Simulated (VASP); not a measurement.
# RbCl, core levels, initial state: which settings are enough?

RbCl, Fm-3m (no. 225), 2 atoms in the cell. PBEsol, core levels, initial state; PAW potentials Rb_sv, Cl (PBE set). VASP 6.6.1.

Wanted: core level below the reference within 0.02 eV.

POSCAR:
```
RbCl
1.0
    0.0000000000      3.2740000000      3.2740000000
    3.2740000000      0.0000000000      3.2740000000
    3.2740000000      3.2740000000      0.0000000000
Rb Cl
1 1
Direct
    0.0000000000      0.0000000000      0.0000000000
    0.5000000000      0.5000000000      0.5000000000
```

The series start from ENCUT (eV): 400; k mesh: 10 × 10 × 10; EDIFF (eV): 1e-7; PREC: Accurate; LREAL: no; ALGO: Normal. Each series keeps the choices made before it, and each single choice may use up half of a tolerance.

## ENCUT (eV)

| ENCUT (eV) | Core level below the reference, largest deviation (eV) | SCF iterations | Time (s) |
|---|---|---|---|
| 300 | 0.016 | 13 | 5.3 |
| 350 | 0.008 | 13 | 5.3 |
| 400 | 0.007 | 13 | 8.5 |
| 450 | 0.004 | 13 | 5.7 |
| 550 | 0.001 | 13 | 8.3 |
| 650 (reference) | 0.000 | 13 | 12 |

## k mesh

| k mesh | Core level below the reference, largest deviation (eV) | SCF iterations | Time (s) |
|---|---|---|---|
| 2 × 2 × 2 | 0.068 | 14 | 2.3 |
| 3 × 3 × 3 | 0.004 | 13 | 1.9 |
| 4 × 4 × 4 | 0.001 | 13 | 2.3 |
| 5 × 5 × 5 | 0.001 | 14 | 2.6 |
| 6 × 6 × 6 | 0.000 | 13 | 2.8 |
| 7 × 7 × 7 | 0.000 | 13 | 3.6 |
| 8 × 8 × 8 | 0.000 | 13 | 3.9 |
| 10 × 10 × 10 | 0.000 | 13 | 5.3 |
| 12 × 12 × 12 | 0.000 | 13 | 8.3 |
| 14 × 14 × 14 (reference) | 0.000 | 13 | 9.3 |

## EDIFF (eV)

| EDIFF (eV) | Core level below the reference, largest deviation (eV) | SCF iterations | Time (s) |
|---|---|---|---|
| 0.0001 | 0.006 | 11 | 1.6 |
| 1e-5 | 0.002 | 12 | 1.8 |
| 1e-6 | 0.001 | 13 | 1.8 |
| 1e-7 | 0.001 | 13 | 1.9 |
| 1e-8 (reference) | 0.000 | 16 | 2.2 |

## PREC

| PREC | Core level below the reference, largest deviation (eV) | SCF iterations | Time (s) |
|---|---|---|---|
| Accurate | 0.000 | 11 | 1.6 |
| Normal | 0.000 | 11 | 1.3 |

## LREAL

| LREAL | Core level below the reference, largest deviation (eV) | SCF iterations | Time (s) |
|---|---|---|---|
| no | 0.000 | 11 | 1.6 |
| Auto | 0.000 | 11 | 1.8 |

## ALGO

| ALGO | Core level below the reference, largest deviation (eV) | SCF iterations | Time (s) |
|---|---|---|---|
| Normal | 0.000 | 11 | 1.6 |
| Fast | 0.020 | 12 | 1.9 |
| All | 0.006 | 12 | 2.3 |

## Question

The rows run from the loosest to the tightest (no order: PREC, LREAL, ALGO). For each series: choose the loosest value from which every tighter one stays within half of the tolerance; where there is no order, keep the first row unless others stay within half of the tolerance and take at least 30 % less time, and then take the fastest.

## Answer

- ENCUT (eV): 350
- k mesh: 3 × 3 × 3
- EDIFF (eV): 0.0001
- PREC: Accurate
- LREAL: no
- ALGO: Normal

- ALGO: all of these runs have EDIFF = 0.0001, as chosen above, so part of the differences may be unfinished self-consistency or another electronic state.

## All choices together

| Input | Core level below the reference, largest deviation (eV) |
|---|---|
| defaults, on a 8 × 8 × 8 mesh (naive) | 0.098 |
| chosen settings | 0.006 |
| reference settings throughout | 0.000 |

The tolerance is met.

Values of the reference run: Core level below the reference: 95.85, 182.1 eV below the valence top.

## The input

INCAR:
```
SYSTEM = RbCl
  ALGO = Normal
  EDIFF = 1E-4
  ENCUT = 350
  GGA = PS
  ICORELEVEL = 1
  ISMEAR = 0
  KPAR = 2
  LASPH = .True.
  LCHARG = .False.
  LREAL = .False.
  LWAVE = .False.
  NELM = 120
  PREC = Accurate
  SIGMA = 0.02
```

KPOINTS:
```
Automatic mesh
0
Gamma
  3 3 3
  0 0 0
```

Commands:
```
cat potpaw_PBE.64/Rb_sv/POTCAR potpaw_PBE.64/Cl/POTCAR > POTCAR
mpirun -np 2 vasp_std > vasp.out
```

Limits: Levels are depths of Rb 3d, Cl 2p below the valence top; at EDIFF = 0.0001 ALGO = Fast ends 1.0 times the tolerance away, so this threshold isn't safe for every algorithm.

The chosen input took VASP 6.6.1 1.6 s on 2 cores (Intel Xeon 6975P-C (Granite Rapids)), a shared host.

## An input that fails: cutoff far too low

It runs to its end, but against the unchanged starting input it is off by 1.181 eV in the core level below the reference.

Changes against the starting input:
```
- ENCUT = 400
+ ENCUT = 180
```
